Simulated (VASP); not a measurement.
# GaS: convergence, self-consistent run

GaS, P6_3/mmc (no. 194), 8 atoms in the cell. VdW-DF2; PAW potentials Ga_d, S (PBE set). VASP 6.6.1.

Wanted: levels at the zone centre within 0.01 eV.

Levels at the zone centre: counted from the valence top at that point.

POSCAR:
```
GaS
1.0
    3.5850000000      0.0000000000      0.0000000000
   -1.7925000000      3.1047010726      0.0000000000
    0.0000000000      0.0000000000     15.5000000000
Ga S
4 4
Direct
    0.6666666667      0.3333333333      0.8300000000
    0.3333333333      0.6666666667      0.3300000000
    0.6666666667      0.3333333333      0.6700000000
    0.3333333333      0.6666666667      0.1700000000
    0.6666666667      0.3333333333      0.4000000000
    0.3333333333      0.6666666667      0.9000000000
    0.6666666667      0.3333333333      0.1000000000
    0.3333333333      0.6666666667      0.6000000000
```

The series start from Plane-wave cutoff (eV): 370; k-point mesh: 7 × 7 × 2; Aspherical gradient terms in the spheres (LASPH): yes; Electronic algorithm: ALGO=Normal; Density mixing: defaults. Each series keeps the choices made before it, and each single choice may use up half of a tolerance.

## Plane-wave cutoff (eV)

| Plane-wave cutoff (eV) | Levels at the zone centre, largest deviation (eV) | SCF iterations | Time (s) |
|---|---|---|---|
| 230 | 0.015 | 15 | 68 |
| 280 | 0.004 | 15 | 87 |
| 330 | 0.002 | 15 | 135 |
| 370 | 0.002 | 15 | 173 |
| 430 | 0.001 | 15 | 162 |
| 500 | 0.000 | 15 | 234 |
| 600 | 0.000 | 15 | 327 |
| 710 (reference) | 0.000 | 15 | 431 |

Chosen: 280, the loosest value from which every tighter one stays within half of the tolerance.

## k-point mesh

| k-point mesh | Levels at the zone centre, largest deviation (eV) | SCF iterations | Time (s) |
|---|---|---|---|
| 3 × 3 × 1 | 0.029 | 14 | 55 |
| 4 × 4 × 1 | 0.011 | 15 | 64 |
| 5 × 5 × 1 | 0.004 | 14 | 58 |
| 6 × 6 × 2 | 0.001 | 15 | 88 |
| 7 × 7 × 2 | 0.001 | 15 | 87 |
| 9 × 9 × 2 | 0.000 | 15 | 122 |
| 11 × 11 × 3 (reference) | 0.000 | 15 | 146 |

Chosen: 5 × 5 × 1.

## Aspherical gradient terms in the spheres (LASPH)

| Aspherical gradient terms in the spheres (LASPH) | Levels at the zone centre, largest deviation (eV) | SCF iterations | Time (s) |
|---|---|---|---|
| yes | 0.000 | 14 | 58 |
| no | 0.005 | 16 | 60 |

Chosen: yes; no other choice that stays within half of the tolerance saves 30 % of the time.

## Electronic algorithm

| Electronic algorithm | Levels at the zone centre, largest deviation (eV) | SCF iterations | Time (s) |
|---|---|---|---|
| ALGO=Normal | 0.000 | 14 | 58 |
| ALGO=Fast | 0.001 | 24 | 105 |
| ALGO=VeryFast | 0.000 | 28 | 99 |
| ALGO=All ISEARCH=1 | 0.000 | 19 | 136 |
| ALGO=All ISEARCH=0 | 0.000 | 19 | 134 |
| ALGO=Damped TIME=0.4 | 0.000 | 24 | 92 |
| ALGO=Damped TIME=0.1 | 0.000 | 42 | 172 |
| ALGO=Old Fast | 0.000 | 14 | 58 |

Chosen: ALGO=Normal.

## Density mixing

| Density mixing | Levels at the zone centre, largest deviation (eV) | SCF iterations | Time (s) |
|---|---|---|---|
| defaults | 0.000 | 14 | 58 |
| MAXMIX=-10 | 0.000 | 14 | 61 |
| AMIN=0.01 | 0.000 | 14 | 59 |
| INIMIX=0 | 0.000 | 16 | 66 |
| AMIX=0.2 | 0.000 | 19 | 81 |
| AMIX=0.4 IMIX=1 | 0.000 | 20 | 88 |
| WC=0 | 0.000 | 14 | 61 |

Chosen: defaults.

## All choices together

| Input | Levels at the zone centre, largest deviation (eV) | Time (s) |
|---|---|---|
| the program's defaults (naive) | 0.015 | 27 |
| chosen settings | 0.008 | 58 |
| reference settings throughout | 0.000 | 583 |

The tolerance is met.

The naive input against the chosen one: ISMEAR left to the program instead of 0; SIGMA left to the program instead of 0.03; PREC left to the program instead of Accurate; LASPH left to the program instead of yes; LREAL left to the program instead of no; ALGO left to the program instead of Normal; EDIFF left to the program instead of 1e-6; NELM left to the program instead of 120; GGA_COMPAT left to the program instead of no.

Values of the reference run: Levels at the zone centre: -1.377, 0, 1.5 eV from the valence top at Gamma.

## The input

INCAR:
```
SYSTEM = GaS
  AGGAC = 0.0
  ALGO = Normal
  EDIFF = 1E-6
  EFERMI = MIDGAP
  ENCUT = 280
  GGA = ML
  GGA_COMPAT = .FALSE.
  ISIF = 2
  ISMEAR = 0
  LASPH = .TRUE.
  LCHARG = .FALSE.
  LREAL = .FALSE.
  LUSE_VDW = .TRUE.
  LWAVE = .FALSE.
  NELM = 120
  PREC = Accurate
  SIGMA = 0.03
  ZAB_VDW = -1.8867
```

KPOINTS:
```
Automatic mesh
0
Gamma
  5 5 1
  0 0 0
```

Commands:
```
cat potpaw_PBE.64/Ga_d/POTCAR potpaw_PBE.64/S/POTCAR > POTCAR
mpirun -np 1 vasp_std > vasp.out
```

The chosen input took VASP 6.6.1 58 s on 1 core (Intel Xeon Platinum 8488C (Sapphire Rapids)), a shared host.

## An input that fails: too few electronic steps

The electronic loop stops at its limit of 4 steps.

Changes against the starting input:
```
- NELM = 120
+ NELM = 4
```
